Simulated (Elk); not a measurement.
The cell comes from COD entry 9010017, which wasn't checked; take it as a given geometry.

A run on FeNi: DFT, PBE, all-electron APW+lo, Dirac cores, scalar-relativistic bands (Elk 11.2.3 with local patches). The input:

```
tasks
  0
  110
  115
  15

xctype
  20

rgkmax
  8.0

gmaxvr
  16.0

lmaxapw
  10

lmaxo
  7

lmaxi
  1

nrmtscf
  2.0

nempty
  8

epspot
  1e-06

epsengy
  1e-05

maxscl
  120

hmaxvr
  6.0

lradstp
  4

swidth
  0.003

reducebf
  0.5

spinpol
  .true.

tforce
  .true.

sppath
  './'

avec
  4.78667627368 0.00000000000 0.00000000000
  0.00000000000 4.78667627368 0.00000000000
  0.00000000000 0.00000000000 6.76899897841

atoms
  2
  'Fe.in'
  1
  0.000000000000 0.000000000000 0.000000000000   0.000 0.000 -0.500
  'Ni.in'
  1
  0.500000000000 0.500000000000 0.500000000000   0.000 0.000 -0.500

ngridk
  11 11 8
```

Sphere radii set in the species files: Fe 2.20, Ni 2.20 bohr.

Total energy and RMS change of the potential by loop (first and last loops):

```tsv
loop	E (Ha)	RMS ΔV (Ha)
1	-2793.991752	–
2	-2794.739153	2.25e+00
3	-2795.758220	2.19e+00
4	-2794.617900	1.50e+00
5	-2795.016493	7.59e-01
16	-2793.642217	1.16e-04
17	-2793.642515	5.93e-05
18	-2793.642201	2.76e-05
19	-2793.642128	1.02e-05
20	-2793.642138	5.02e-06
21	-2793.642112	1.32e-06
22	-2793.642121	4.73e-07
23	-2793.642121	–
```

Messages:

```
Error(writeefg): lmaxi too small for calculating the EFG : 1
 Run the ground-state calculation again with lmaxi >= 2
```

Task: Can this result be used?

Result: In part. The ground state converged and stands; the field-gradient step (task 115) then stopped, since the gradient needs l = 2 in the inner part of the spheres and lmaxi = 1 leaves it out. lmaxi of 2 or more cures it.

Timing: the Elk run behind this (2 atoms in its input) lasted 4.7 min of wall time on one thread of Arm Neoverse N1. Command: `OMP_NUM_THREADS=1 elk`. The host was shared with other jobs, which can slow a run.
